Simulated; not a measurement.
**WSeS under changes of volume**

One of the cells (34.673 Å³/atom); the others are scaled copies at fixed shape and fractional positions:

```xyz
6
Lattice="3.2478 0.0000 0.0000 -1.6239 2.8127 0.0000 0.0000 0.0000 22.7734" Properties=species:S:1:pos:R:3 pbc="T T T"
W     0.0000    1.8751   10.2781
W     0.0000    0.0000    3.4285
Se    0.0000    0.0000    8.5902
Se    0.0000    0.0000   11.9647
S     0.0000    1.8751    4.9669
S     0.0000    1.8751    1.8912
```

| Property | Result |
| --- | --- |
| Program | unnamed code |
| Functional | PBEsol |
| Potentials or basis | all-electron LAPW, scalar-relativistic |
| Cutoff | 315 eV (chosen from the basis error) |
| Basis error allowed | 0.001 eV/atom |
| k mesh | 9 × 9 × 2 |
| Occupations | fermi-dirac, width 0.05 eV |
| Spin | no spin polarisation |

```csv
volume (Å³/atom),energy over the lowest point (meV/atom),gap on the mesh (eV),largest force (eV/Å)
32.593,17.04,0.93,1.095
33.286,?,?,?
33.980,0.00,0.84,0.286
34.673,3.29,0.79,0.121
35.367,13.37,0.75,0.448
36.060,29.54,0.71,0.751
36.754,51.14,0.68,1.032
```

Question: What does the run at 33.286 Å³/atom give?

Answer: Energy over the lowest point 4.29 meV/atom; gap on the mesh 0.88 eV; largest force 0.674 eV/Å.

Worked out: A Birch-Murnaghan fit of order 3 (a polynomial in V^(-2/3)) to the other rows has its minimum at 34.01 Å³/atom with B0 = V·E''(V) = 85 GPa and B' = 4.4 at fixed shape and positions, which overstates the stiffness. It gives 4.29 meV/atom at 33.286 Å³/atom, against the run's 4.29. A straight line through the other rows of the gap, of slope -2.11 eV per unit of ln V (its deformation potential), gives 0.88 eV, against the run's 0.88.

Energies are extrapolated to zero smearing.

Caveats: spin-orbit coupling is left out, which moves the levels of the heavy elements.

A mesh can miss the band edges.

Time and hardware: 7 timed runs behind this (PBEsol single point; inputs of 6 atoms) took 2.2 to 2.6 min of wall time each (median 2.4 min), on 4 threads of Arm Neoverse V1. Launch command: `dft run input.yaml --threads 4 --pin off --max-ram 12288MiB --backend cpu --events-out ev --progress --plain --runs-dir out`. The hosts were shared, and the program was a development build.
